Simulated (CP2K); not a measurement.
## In2Au under changes of volume

One of the cells (22.907 Å³/atom); the others are scaled copies at fixed shape and fractional positions:

```
Au In
1.0
     4.59761    0.00000    0.00000
     2.29880    3.98165    0.00000
     2.29880    1.32722    3.75393
Au In
1 2
Direct
  0.00000 0.00000 0.00000
  0.75000 0.75000 0.75000
  0.25000 0.25000 0.25000
```

* Program: CP2K 2026.2
* Functional: PBEsol
* Potentials or basis: POTENTIAL_UZH Au GTH-PBE-q11, In GTH-PBE-q13; TZVP-MOLOPT-PBE-GTH basis
* Density cutoff: 6803 eV
* k mesh: 7 × 7 × 7
* Occupations: fermi-dirac, width 0.05 eV
* Spin: no spin polarisation

```tsv
volume (Å³/atom)	energy over the lowest point (meV/atom)	pressure (GPa)
21.532	59.35	9.1
21.990	36.99	6.8
22.448	20.73	4.8
22.907	9.84	3.1
23.365	?	?
23.823	0.00	0.4
24.281	0.22	-0.7
```

Task: What does the run at 23.365 Å³/atom give?

Result: Energy over the lowest point 3.15 meV/atom; pressure 1.7 GPa.

Worked out: A Birch-Murnaghan fit of order 3 (a polynomial in V^(-2/3)) to the other rows has its minimum at 24.03 Å³/atom with B0 = V·E''(V) = 52 GPa (rough, since the energies scatter). It gives 3.07 meV/atom at 23.365 Å³/atom, against the run's 3.15, and -dE/dV = 1.6 GPa, against 1.7.

Energies are extrapolated to zero smearing.

Caveats: with these potentials and basis sets, volumes of gold and of layered tellurides can stand 1.5 % and more from those of plane-wave programs; the potentials were made for another functional, which shifts forces and pressure; the basis of atomic orbitals isn't converged, which shifts pressures, moduli and gaps.

Time and hardware: 7 timed runs behind this (PBEsol single point; inputs of 3 atoms) took 2.1 to 2.5 min of wall time each (median 2.2 min), on one thread of Arm Neoverse V1. Launch command: `OMP_NUM_THREADS=1 cp2k.psmp -i in2au_eos.inp -o in2au_eos.out`. The hosts were shared with other jobs, which can slow a run.
